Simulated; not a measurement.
## Point defect: H interstitial in InGaAs2

All numbers below come from DFT PBE, scalar-relativistic, plane waves, PAW. (420 eV cutoff, 3×3×3 k-mesh, Gaussian smearing of 0.10 eV, no spin polarisation)

Host crystal, relaxed:

```yaml
crystal:
  lattice:
    - [4.20908, 0.00000, 0.00000]
    - [0.00000, 4.20908, 0.00000]
    - [0.00000, 0.00000, 5.99974]
  atoms:
    - { symbol: In, position: [0.00000, 0.00000, 0.50000] }
    - { symbol: Ga, position: [0.50000, 0.50000, 0.00000] }
    - { symbol: As, position: [0.50000, 0.00000, 0.76927] }
    - { symbol: As, position: [0.00000, 0.50000, 0.23073] }
```

Supercell of 32 atoms, rows in host cell vectors: 0 2 1; 2 0 -1; -2 0 -1. Atoms relax at the host's cell, keeping the symmetry that the supercell leaves at the site. The cell is small, so energies carry finite-size errors of tenths of an eV. The host is a metal. Atoms are taken from and returned to the elements' standard states.

A cell with an odd number of electrons and no spin polarisation is a metal by construction and may be lower with spin.

Defect: H interstitial at (0.000, 0.500, 0.750) of the host cell.

(1) What is the formation energy of the neutral defect?

(2) Does the neutral defect carry a moment, and how do its surroundings relax?

Answers

(1) 1.95 eV.

(2) The neutral run had no spin polarisation, so a moment wasn't tested. The nearest neighbours before are 2 In at 2.58 Å, 2 Ga at 2.58 Å, 1 As at 2.88 Å, 4 As at 2.98 Å; after relaxation the atoms near the site are 2 In at 2.07 Å; the largest move is 0.34 Å.

Cost: 6 of the runs behind this took 4.1 s to 16 min of wall time each (median 29 s), on 1 to 4 threads of Arm Neoverse V1 or Intel Xeon Platinum 8259CL (Skylake/Cascade Lake), where recorded. For example: PBE single point (32 atoms), 57 s on 4 threads; PBE relaxation (33 atoms), 16 min on 4 threads. The times give a sense of scale, and aren't a controlled comparison. Some machines were shared, and the program was a development build.
